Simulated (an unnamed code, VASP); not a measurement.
## Two plane-wave programs on ZrO2

The input INCAR:

```
SYSTEM = ZrO2
PREC = Accurate ; ENCUT = 520
EDIFF = 1E-7 ; ISMEAR = -1
SIGMA = 0.05 ; LREAL = .FALSE.
LASPH = .TRUE. ; NELM = 100
ALGO = Normal ; ISIF = 2
LWAVE = .FALSE. ; LCHARG = .FALSE.
GGA = PE ; NBANDS = 33
```

KPOINTS

```
regular mesh
0
G
  7 7 5
  0 0 0
```

Contents of POSCAR:

```
ZrO2
1.0
    3.5719643735      0.0000000000      0.0000000000
    0.0000000000      3.5719643735      0.0000000000
    0.0000000000      0.0000000000      5.1422539866
Zr O
2 4
Direct
    0.5000000000      0.5000000000      0.5000000000
    0.0000000000      0.0000000000      0.0000000000
    0.5000000000      0.0000000000      0.7970000000
    0.5000000000      0.0000000000      0.2970000000
    0.0000000000      0.5000000000      0.7030000000
    0.0000000000      0.5000000000      0.2030000000
```

The input input.yaml:

```yaml
crystal:
  lattice:
    - [3.5719643735, 0.0, 0.0]
    - [0.0, 3.5719643735, 0.0]
    - [0.0, 0.0, 5.1422539866]
  atoms:
    - { symbol: Zr, position: [0.5, 0.5, 0.5] }
    - { symbol: Zr, position: [0.0, 0.0, 0.0] }
    - { symbol: O, position: [0.5, 0.0, 0.797] }
    - { symbol: O, position: [0.5, 0.0, 0.297] }
    - { symbol: O, position: [0.0, 0.5, 0.703] }
    - { symbol: O, position: [0.0, 0.5, 0.203] }
hamiltonian:
  xc: pbe
  pseudopotentials: { kind: paw, core: large }
kpoints:
  mp_grid: { grid: [7, 7, 5] }
scf:
  occupations: { method: fermi_dirac, width: 0.05 }
output:
  forces: true
  stress: true
  eigenvalues: true
  write_density: true
  write_potential: true
  elf: true
  volumetric_format: npy
```

Alike in both runs: task single point; functional PBE; k mesh 7 × 7 × 5; occupations fermi-dirac, width 0.05 eV; no spin polarisation.

|  | VASP | unnamed code |
| --- | --- | --- |
| version | VASP 6.6.1 | unnamed code |
| potentials or method | VASP PAW PBE potentials, release 64 (Zr_sv, O) | unnamed-code PAW |
| plane-wave cutoff (eV) | 520 | 420 |
| valence electrons in the cell | 48 | 48 |

VASP gave:

* gap on the k mesh at the Fermi level (eV): 4.07
* least direct gap on the mesh (eV): 4.18
* pressure (GPa): 11.0
* largest component of the traceless stress (GPa): 0.22
* rms of the force components (eV/Å): 0.035

Q: What did the unnamed code give for the same quantities?

A: gap on the k mesh at the Fermi level (eV): 4.08; least direct gap on the mesh (eV): 4.19; pressure (GPa): 10.6; largest component of the traceless stress (GPa): 0.29; rms of the force components (eV/Å): 0.026.

Atom by atom the forces differ by 0.008 eV/Å (rms over components). With one functional, cell and mesh, what is left measures potentials, basis and numerics.

Caveats: an odd mesh through Γ misses points on the zone boundary, where band edges often lie (VASP); odd divisions of the mesh miss points on the zone boundary, where band edges often lie, so the gap on the mesh can be too wide (unnamed code); the pressure holds a Pulay correction of +0.8 GPa for the finite cutoff (unnamed code).

Time and hardware:

|  | VASP | unnamed code |
| --- | --- | --- |
| wall time | not given | 2 s |
| run on | 1 core | 2 threads |
| processor | Intel Xeon Platinum 8488C (Sapphire Rapids) | AMD EPYC 7R43 (Zen 3) |
| launch command | `mpirun -np 1 vasp_std > vasp.out` | `dft run input.yaml --threads 2 --pin off --max-ram 5120MiB --backend cpu --events-out ev --progress --plain --runs-dir out` |

Each run was timed once on a host shared with other jobs, which can slow it. A time includes anything else that the run computed. The unnamed code was a development build. These times show the scale of the cost.
